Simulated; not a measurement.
Wanted: the native input for a run.

| Item | Value |
| --- | --- |
| Task | relaxation of cell and atoms |
| Functional | PBEsol |
| Potentials or basis | built-in PAW |
| Cutoff | 420 eV (not typed: the program's choice for these potentials) |
| k mesh | 9 × 9 × 9 |
| Occupations | fermi-dirac, width 0.05 eV |
| Spin | no spin polarisation |
| Target pressure | 20 GPa |
| Target pressure (GPa) | 20 |

As:

```
CELL_PARAMETERS angstrom
1.88080 1.08588 3.51406
-1.88080 1.08588 3.51406
0.00000 -2.17176 3.51406
ATOMIC_POSITIONS crystal
As 0.22600 0.22600 0.22600
As 0.77400 0.77400 0.77400
```

The input as run:

input.yaml

```yaml
crystal:
  lattice:
    - [1.8807968987, 1.0858785957, 3.5140619945]
    - [-1.8807968987, 1.0858785957, 3.5140619945]
    - [0.0, -2.1717571915, 3.5140619945]
  atoms:
    - { symbol: As, position: [0.226, 0.226, 0.226] }
    - { symbol: As, position: [0.774, 0.774, 0.774] }
hamiltonian:
  xc: pbesol
  pseudopotentials: { kind: paw }
kpoints:
  mp_grid: { grid: [9, 9, 9] }
scf:
  occupations: { method: fermi_dirac, width: 0.05 }
output:
  forces: true
  stress: true
  eigenvalues: true
  write_density: true
  write_potential: true
  elf: true
  volumetric_format: npy
relax:
  f_tol: 0.01
  max_steps: 40
  cell: { stress_tol: 0.05, p_target: 20.0 }
```

Potentials or basis: built-in PAW.

The run is started by

```bash
$ dft run input.yaml --threads 2 --pin off --max-ram 5632MiB --backend cpu --events-out ev --progress --plain --runs-dir out
```

Results of the run:

```json
{"Relaxed volume": "16.87 Å³/atom", "Relaxed cell": "a = 3.650 Å, b = 3.650 Å, c = 3.650 Å, α = 59.17°, β = 59.17°, γ = 59.17°", "Space group after relaxing (to 0.05 Å)": "R-3m (No. 166)", "Energy change on relaxing (the enthalpy is what falls)": "+192.1 meV/atom", "Ionic steps": "8", "Pressure after relaxing": "20.0 GPa", "Band gap on the k mesh": "none (metal or under the smearing width)"}
```

Caveat: the volume moved by over 15 %; the plane-wave basis is chosen anew once the cell has moved, so the energies of steps on either side of that aren't comparable; the PAW data sets come from PBE, with cores solved anew for the run's functional, which leaves a small shift of forces and pressure.

Run time: 15 s on 2 threads of AMD EPYC 7R43 64-Core Processor (Zen 3) (shared host), peak memory 0.43 GiB.
